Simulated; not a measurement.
InGaAs2 under changes of volume

One of the cells (26.717 Å³/atom); the others are scaled copies at fixed shape and fractional positions:

```xyz
4
Lattice="2.1144 1.2208 6.9005 -2.1144 1.2208 6.9005 0.0000 -2.4415 6.9005" Properties=species:S:1:pos:R:3 pbc="T T T"
In    0.0000    0.0000   12.9355
As    0.0000    0.0000   10.2598
As    0.0000    0.0000    0.0983
Ga    0.0000    0.0000    2.5833
```

The cell comes from a database or a generator and needn't be the stable form of this composition.

```yaml
Program: an electronic-structure code
Functional: PBE
Potentials_or_basis: built-in PAW
Cutoff: "420 eV (not typed: the program's choice for these potentials)"
k_mesh: 7 × 7 × 7
Occupations: fermi-dirac, width 0.05 eV
Spin: no spin polarisation
```

```tsv
volume (Å³/atom)	energy over the lowest point (meV/atom)	pressure (GPa)	largest force (eV/Å)
25.114	17.14	3.7	0.127
25.649	7.12	2.3	0.099
26.183	?	?	?
26.717	0.00	-0.1	0.053
27.252	1.99	-1.1	0.036
27.786	7.14	-2.0	0.021
28.320	15.11	-2.8	0.032
```

What does the run at 26.183 Å³/atom give?

Energy over the lowest point 1.57 meV/atom; pressure 1.0 GPa; largest force 0.072 eV/Å.

Worked out: A Birch-Murnaghan fit of order 3 (a polynomial in V^(-2/3)) to the other rows has its minimum at 26.68 Å³/atom with B0 = V·E''(V) = 54 GPa and B' = 4.7 at fixed shape and positions, which overstates the stiffness. It gives 1.57 meV/atom at 26.183 Å³/atom, against the run's 1.57, and -dE/dV = 1.0 GPa, against 1.0.

Energies are extrapolated to zero smearing.

Run times: 7 timed runs behind this (PBE single point; inputs of 4 atoms) took 3.3 to 4.4 s of wall time each (median 3.7 s), on 2 threads of Intel Xeon Platinum 8581C (Emerald Rapids). Launch command: `dft run input.yaml --threads 2 --pin off --max-ram 5120MiB --backend cpu --events-out ev --progress --plain --runs-dir out`. The hosts were shared, and the program was a development build.
